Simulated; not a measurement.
# MgZn₇O₈: field gradients at two levels of theory

Cell: a computed structure from the Materials Project (it need not be an observed phase), atoms as given.

```cif
data_MgZn7O8
_symmetry_space_group_name_H-M 'P3m1'
_symmetry_Int_Tables_number 156
_cell_length_a 6.4904
_cell_length_b 6.4904
_cell_length_c 5.2022
_cell_angle_alpha 90.000
_cell_angle_beta 90.000
_cell_angle_gamma 120.000
loop_
_atom_site_label
_atom_site_type_symbol
_atom_site_symmetry_multiplicity
_atom_site_Wyckoff_symbol
_atom_site_fract_x
_atom_site_fract_y
_atom_site_fract_z
Mg Mg 1 a 0.0000 0.0000 0.4994
Zn2 Zn 3 d 0.4992 0.9984 0.4976
Zn3 Zn 3 d 0.1667 0.8333 0.0003
Zn8 Zn 1 c 0.6667 0.3333 0.9983
O9 O 1 a 0.0000 0.0000 0.8787
O10 O 1 c 0.6667 0.3333 0.3801
O11 O 3 d 0.0004 0.5002 0.8796
O14 O 3 d 0.1657 0.8343 0.3810
```

One atom of each set is listed.

First run. Computed with an electronic-structure code: DFT, PBE, plane waves and PAW, scalar-relativistic, 420 eV cutoff, Γ-centred 4×4×5 k-points, Fermi–Dirac smearing 0.02 eV.

```tsv
site	V_zz (10²¹ V/m²)	η
Mg	0.26	0.00
Zn2	0.84	0.68
Zn3	0.33	0.10
Zn8	0.60	0.00
O9	-3.51	0.00
O10	-0.28	0.00
O11	-0.26	0.00
O14	-3.42	0.13
```

Second run. The same atoms and settings, except that the functional is r2SCAN and the cutoff is 500 eV.

(1) What does the second run give?

Answers

(1) 

```
site   V_zz     η  change of V_zz
  Mg   0.27  0.00           +0.01
 Zn2   0.85  0.69           +0.01
 Zn3   0.34  0.06           +0.01
 Zn8   0.61  0.00           +0.01
  O9  -3.41  0.00           +0.10
 O10  -0.27  0.00           +0.01
 O11  -0.25  0.08           +0.01
 O14  -3.31  0.13           +0.11
```

The largest change of V_zz is on O14, from -3.42 to -3.31. In per cent, |V_zz| changes by +1 on Zn, -3 on O (all sites that start above 0.5).

For the first run: At this cell the PBE pressure is 5 GPa, so with PBE the cell would grow if it were relaxed. The entry's cell may itself be off.
For the second run: With these PAW files V_zz is typically within 2 to 3 % of all-electron values, but misses above 10 % occur on Zn.

Of two timed runs behind this (inputs of 16 atoms), the shorter needed 18 s of wall time and the longer 34 s, on one thread of Intel Xeon 6975P-C (Granite Rapids). Launch command: `dft run input.yaml --threads 1 --pin off --max-ram 2560MiB --backend cpu --events-out ev --progress --plain --runs-dir out`. The hosts were shared with other jobs. The program was a development build.
